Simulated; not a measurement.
# Mo2N under changes of volume

One of the cells (11.760 Å³/atom); the others are scaled copies at fixed shape and fractional positions:

```
Mo N
1.0
    -2.10000    2.10000    4.00000
     2.10000   -2.10000    4.00000
     2.10000    2.10000   -4.00000
Mo N
4 2
Direct
  0.74200 0.74200 0.00000
  0.49200 0.99200 0.50000
  0.00800 0.50800 0.50000
  0.25800 0.25800 0.00000
  0.75000 0.25000 0.50000
  0.00000 0.00000 0.00000
```

```yaml
Program: an electronic-structure code
Functional: PBE
Potentials_or_basis: built-in PAW
Cutoff: "420 eV (not typed: the program's choice for these potentials)"
k_mesh: 9 × 9 × 9
Occupations: fermi-dirac, width 0.05 eV
Spin: no spin polarisation
```

| volume (Å³/atom) | energy over the lowest point (meV/atom) | pressure (GPa) | largest force (eV/Å) |
| --- | --- | --- | --- |
| 11.054 | 110.27 | 35.7 | 0.791 |
| 11.290 | 64.90 | 26.4 | 0.643 |
| 11.525 | 32.42 | 18.1 | 0.508 |
| 11.760 | 11.53 | 10.6 | 0.383 |
| 11.995 | 1.06 | 3.9 | 0.268 |
| 12.230 | 0.00 | -2.2 | 0.162 |
| 12.466 | ? | ? | ? |

Problem. What does the run at 12.466 Å³/atom give?

Solution. Energy over the lowest point 7.35 meV/atom; pressure -7.6 GPa; largest force 0.064 eV/Å.

Worked out: A Birch-Murnaghan fit of order 3 (a polynomial in V^(-2/3)) to the other rows has its minimum at 12.14 Å³/atom with B0 = V·E''(V) = 313 GPa and B' = 4.1 at fixed shape and positions, which overstates the stiffness. It gives 7.57 meV/atom at 12.466 Å³/atom, against the run's 7.35, and -dE/dV = -7.9 GPa, against -7.6.

Energies are extrapolated to zero smearing.

Cost: 7 timed runs behind this (PBE single point; inputs of 6 atoms) took 10 to 17 s of wall time each (median 14 s), on 2 threads of AMD EPYC (Zen 3). Launch command: `dft run input.yaml --threads 2 --pin off --max-ram 5632MiB --backend cpu --events-out ev --progress --plain --runs-dir out`. The hosts were shared, so the times are rough. The program was a development build.
